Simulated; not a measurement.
**TiH₂SO₆: field gradients at two levels of theory**

Cell: a COD entry (perhaps calculated rather than measured), its atoms then relaxed with PBE in this cell.

```cif
data_TiH2SO6
_symmetry_space_group_name_H-M 'P2_12_12_1'
_symmetry_Int_Tables_number 19
_cell_length_a 5.1330
_cell_length_b 8.6140
_cell_length_c 9.8180
_cell_angle_alpha 90.000
_cell_angle_beta 90.000
_cell_angle_gamma 90.000
loop_
_atom_site_label
_atom_site_type_symbol
_atom_site_symmetry_multiplicity
_atom_site_Wyckoff_symbol
_atom_site_fract_x
_atom_site_fract_y
_atom_site_fract_z
Ti Ti 4 a 0.2404 0.7106 0.3787
H5 H 4 a 0.8928 0.9262 0.0318
H9 H 4 a 0.5777 0.9232 0.0473
S S 4 a 0.7659 0.5863 0.1741
O17 O 4 a 0.9597 0.7359 0.4777
O21 O 4 a 0.7204 0.6127 0.0279
O25 O 4 a 0.2532 0.9156 0.2915
O29 O 4 a 0.5735 0.6677 0.2601
O33 O 4 a 0.0359 0.6379 0.2081
O37 O 4 a 0.7395 0.9748 0.0761
```

One atom of each set is listed.

First run. Computed with an electronic-structure code: DFT, PBE, plane waves and PAW, scalar-relativistic, 420 eV cutoff, Γ-centred 5×3×3 k-points, Fermi–Dirac smearing 0.02 eV.

```tsv
site	V_zz (10²¹ V/m²)	η
Ti	3.98	0.72
H5	3.20	0.13
H9	3.55	0.11
S	-2.34	0.56
O17	-2.20	0.34
O21	12.87	0.18
O25	13.94	0.10
O29	14.10	0.03
O33	14.01	0.08
O37	-14.49	0.64
```

Second run. The same atoms and settings, except that the functional is r2SCAN and the cutoff is 500 eV.

Q: What does the second run give?

A: 

| site | V_zz | η | change of V_zz |
| --- | --- | --- | --- |
| Ti | 3.93 | 0.72 | -0.05 |
| H5 | 3.11 | 0.14 | -0.09 |
| H9 | 3.46 | 0.12 | -0.09 |
| S | -2.45 | 0.60 | -0.11 |
| O17 | -2.47 | 0.31 | -0.27 |
| O21 | 13.39 | 0.16 | +0.52 |
| O25 | 14.44 | 0.10 | +0.50 |
| O29 | 14.55 | 0.03 | +0.45 |
| O33 | 14.48 | 0.08 | +0.47 |
| O37 | -14.81 | 0.64 | -0.32 |

The largest change of V_zz is on O21, from 12.87 to 13.39. In per cent, |V_zz| changes by -1 on Ti, -3 on H, +5 on S, +2 to +12 on O (all sites that start above 0.5).

The lattice is static: at room temperature water may turn and average the couplings of its hydrogen. The entry's hydrogen positions were far off; the other atoms hardly move on relaxation.
For the second run: The largest force is 0.8 eV/Å, so the atoms aren't at the calculated equilibrium and relaxing them would move these values.

Timing: of two timed runs behind this (inputs of 40 atoms), the shorter took 2.5 min of wall time and the longer 11 min, on one thread of Intel Xeon Platinum 8488C (Sapphire Rapids). Launch command: `dft run input.yaml --threads 1 --pin off --max-ram 3072MiB --backend cpu --events-out ev --progress --plain --runs-dir out`. The hosts were shared with other jobs. The program was a development build.
